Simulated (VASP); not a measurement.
Crystal: TlBi2.

```
Bi Tl
1.0
     5.70866    0.00000    0.00000
    -2.85433    4.94385    0.00000
     0.00000    0.00000    3.39376
Bi Tl
2 1
Direct
  0.33333 0.66667 0.50000
  0.66667 0.33333 0.50000
  0.00000 0.00000 0.00000
```

The cell is a database's computed one.

| Property | Result |
| --- | --- |
| Program | VASP 6.6.1 |
| Task | relaxation of cell and atoms |
| Functional | RPBE |
| Dispersion | D3(BJ) |
| Potentials or basis | VASP PAW PBE potentials, release 64 (Bi_d, Tl_d) |
| Cutoff | 600 eV |
| k mesh | 6 × 6 × 8 |
| Occupations | fermi-dirac, width 0.05 eV |
| Spin | no spin polarisation |

At the start: pressure -17.2 GPa; volume 31.93 Å³/atom.

Q: Where does the relaxation end?

A: Over 10 steps the energy falls by 667.4 meV/atom and the volume is 23.08 Å³/atom (-27.7 %); space group P6/mmm (No. 191, to 0.05 Å).

Step by step:
| step | energy change (eV) | largest force (eV/Å) | pressure (GPa) | volume (Å³) |
| --- | --- | --- | --- | --- |
| 1 | 0.0000 | 0.0000 | -17.18 | 95.78 |
| 2 | -0.4844 | 0.0000 | 44.53 | 55.72 |
| 3 | -1.9986 | 0.0000 | -1.36 | 70.06 |
| 4 | -2.0018 | 0.0000 | -0.41 | 69.49 |
| 5 | -2.0018 | 0.0000 | 0.42 | 69.02 |
| 6 | -2.0015 | 0.0000 | -0.61 | 69.58 |
| 7 | -2.0023 | 0.0000 | -0.05 | 69.27 |
| 8 | -2.0023 | 0.0000 | -0.06 | 69.28 |
| 9 | -2.0023 | 0.0000 | 0.02 | 69.23 |
| 10 | -2.0023 | 0.0000 | -0.01 | 69.25 |

Final structure:
```
CELL_PARAMETERS angstrom
5.12266 0.00000 0.00000
-2.56133 4.43635 0.00000
0.00000 0.00000 3.04708
ATOMIC_POSITIONS crystal
Bi 0.33333 0.66667 0.50000
Bi 0.66667 0.33333 0.50000
Tl 0.00000 0.00000 0.00000
```

Caveat: the volume moved by over 15 % at a fixed basis, so the end points are rough; the PAW data sets were made with another functional, which shifts forces and pressure a little; pairwise dispersion overbinds metals, which lowers pressure and volume.

Run time: the RPBE+D3(BJ) cell relaxation behind this (3 atoms in its input) took 4.2 min of wall time on one MPI rank of Intel Xeon 6975P-C (Granite Rapids). Command: `mpirun -np 1 vasp_std > vasp.out`. The host was shared, so the time is rough.
